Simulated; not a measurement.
# Energy landscape near a ScF₃ structure

Level of theory: DFT PBE, scalar-relativistic, plane waves, PAW.

Cutoff 420 eV; k points 6×6×6 on the computed 4-atom cell (Γ-centred); Gaussian smearing, width 0.02 eV; no spin polarisation.

Reference cell:

```yaml
crystal:
  lattice:
    - [4.01245, 0.00000, 0.00000]
    - [0.00000, 4.01245, 0.00000]
    - [0.00000, 0.00000, 4.01245]
  atoms:
    - { symbol: Sc, position: [0.00000, 0.00000, 0.00000] }
    - { symbol: F, position: [0.50000, 0.00000, 0.00000] }
    - { symbol: F, position: [0.00000, 0.50000, 0.00000] }
    - { symbol: F, position: [0.00000, 0.00000, 0.50000] }
```

Each variant moves atoms of this cell by the vectors given, if any (Å), and then applies a symmetric strain (tensor components, Cartesian axes). The reference cell isn't relaxed at this level. Energies are per atom at zero smearing, counted from the lowest variant. Pressure is positive in compression.

1. no strain; moves: F2 (0.225, 0.000, 0.000)
2. strain (xx yy zz yz xz xy, %) 3.27 3.27 6.27 0.00 0.00 0.00; moves: Sc1 (0.000, 0.000, 0.086); F2 (0.000, 0.000, -0.144); F3 (0.000, 0.000, -0.144); F4 (0.000, 0.000, 0.202)
3. strain (xx yy zz yz xz xy, %) 0.65 0.65 0.65 0.00 0.00 0.00
4. strain (xx yy zz yz xz xy, %) -0.74 -2.95 0.83 0.81 1.43 -0.12; moves: Sc1 (0.025, 0.022, 0.011); F2 (0.036, -0.010, -0.021); F3 (0.006, 0.048, -0.015); F4 (-0.067, -0.061, 0.025)
5. strain (xx yy zz yz xz xy, %) 0.09 0.09 0.09 0.00 0.00 0.00
6. strain (xx yy zz yz xz xy, %) 4.89 4.89 1.89 0.00 0.00 0.00; moves: F2 (0.000, 0.000, 0.212); F3 (0.000, 0.000, -0.212)
7. strain (xx yy zz yz xz xy, %) 2.63 2.63 2.63 0.00 0.00 0.00
8. strain (xx yy zz yz xz xy, %) 3.72 3.72 3.72 0.00 0.00 0.00

Question: Order the variants by energy, lowest first.

Answer: 3 (0.0 meV/atom), 5 (4.3 meV/atom), 7 (5.8 meV/atom), 8 (21.5 meV/atom), 4 (39.5 meV/atom), 6 (50.9 meV/atom), 1 (98.5 meV/atom), 2 (100.4 meV/atom).

Question: Order them by pressure, highest first.

Answer: 1 (7.95 GPa), 4 (7.12 GPa), 5 (3.36 GPa), 3 (1.71 GPa), 7 (-3.32 GPa), 8 (-5.51 GPa), 6 (-6.12 GPa), 2 (-6.13 GPa).

Run times: 8 timed runs behind this (PBE single point; inputs of 4 atoms) took 1.1 to 7.8 s of wall time each (median 2.4 s), on one thread (processor not recorded). The program was a development build.
